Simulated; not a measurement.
**Straining AlGaP₂**

Computed with DFT PBE, scalar-relativistic, plane waves, PAW. Run with 420 eV cutoff, 8×8×6 k-mesh, Gaussian smearing of 0.02 eV, no spin polarisation.

Reference structure (relaxed):

```yaml
crystal:
  lattice:
    - [3.89608, 0.00000, 0.00000]
    - [0.00000, 3.89608, 0.00000]
    - [0.00000, 0.00000, 5.50200]
  atoms:
    - { symbol: Al, position: [0.50000, 0.50000, 0.50000] }
    - { symbol: Ga, position: [0.00000, 0.00000, 0.00000] }
    - { symbol: P, position: [0.00000, 0.50000, 0.25116] }
    - { symbol: P, position: [0.50000, 0.00000, 0.74884] }
```

Deformation: uniaxial strain along c, with the lengths of a and b and the atoms relaxed and the angles held, all within the symmetry that the strain leaves. Energies are extrapolated to zero smearing. Gaps are Kohn–Sham gaps over the whole zone.

| strain (%) | ΔE (meV/atom) | a (Å) | b (Å) | c (Å) | gap (eV) |
| --- | --- | --- | --- | --- | --- |
| -4.5 | 11.4 | 3.955 | 3.955 | 5.254 | 1.25 |
| -3.0 | 5.2 | 3.935 | 3.935 | 5.337 | 1.41 |
| -1.5 | 1.3 | 3.915 | 3.915 | 5.419 | 1.55 |
| +0.0 | 0.0 | 3.896 | 3.896 | 5.502 | 1.63 |
| +1.5 | 1.3 | 3.879 | 3.879 | 5.585 | 1.56 |
| +3.0 | 5.3 | 3.862 | 3.862 | 5.667 | 1.48 |
| +4.5 | 12.1 | 3.846 | 3.846 | 5.750 | 1.40 |

Problem. What stiffness (1/V) d²E/dε² at zero strain does a cubic fit over all points give?

Solution. A cubic fit gives (1/V) d²E/dε² = 89 GPa at zero strain (Young's modulus along this axis, angles held).

Problem. How does the free axis a answer a small strain?

Solution. Between the innermost points its strain is -0.31 times the applied one.

Problem. How fast does the gap move with strain on either side?

Solution. 51 meV per percent on the compressed side and -51 meV per percent on the stretched side; it is indirect at -1.5 %, indirect at zero and indirect at +1.5 %.

Timing: 14 of the runs behind this (inputs of 4 atoms) needed 2.9 to 70 s of wall time each (median 25 s), on one thread of AMD EPYC 9R45 (Zen 5) or Intel Xeon Platinum 8259CL (Skylake/Cascade Lake). Of these: PBE single point, 2.9 s; PBE cell relaxation (6 runs), 40 to 70 s each. Launch command: `dft run input.yaml --threads 1 --pin off --max-ram 2560MiB --backend cpu --events-out ev --progress --plain --runs-dir out`. This isn't a like-for-like benchmark. The hosts were shared, so the times are rough. The program was a development build.
